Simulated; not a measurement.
Crystal: CuAu3.

```
CELL_PARAMETERS angstrom
3.98000 0.00000 0.00000
0.00000 3.98000 0.00000
0.00000 0.00000 3.98000
ATOMIC_POSITIONS crystal
Au 0.50000 0.50000 0.00000
Au 0.50000 0.00000 0.50000
Au 0.00000 0.50000 0.50000
Cu 0.00000 0.00000 0.00000
```

Program: an electronic-structure code. Alike in all runs: task band structure; potentials or basis all-electron LAPW, scalar-relativistic; no spin polarisation; cell as given; k mesh 7 × 7 × 7; cutoff (eV) 244; smearing fermi-dirac 0.05 eV; basis error allowed 0.002 eV/atom.

Q: Order these runs on this cell by their pressure, lowest first.
A. level r2SCAN
B. level LDA
C. level PBEsol

A: B (-5.9 GPa), C (-1.0 GPa), A (3.4 GPa).

Run times: 3 timed runs behind this (inputs of 4 atoms) took 11 to 13 s of wall time each, on 2 threads of AMD EPYC 9R45 (Zen 5). The hosts were shared, so the times are rough. The program was a development build.
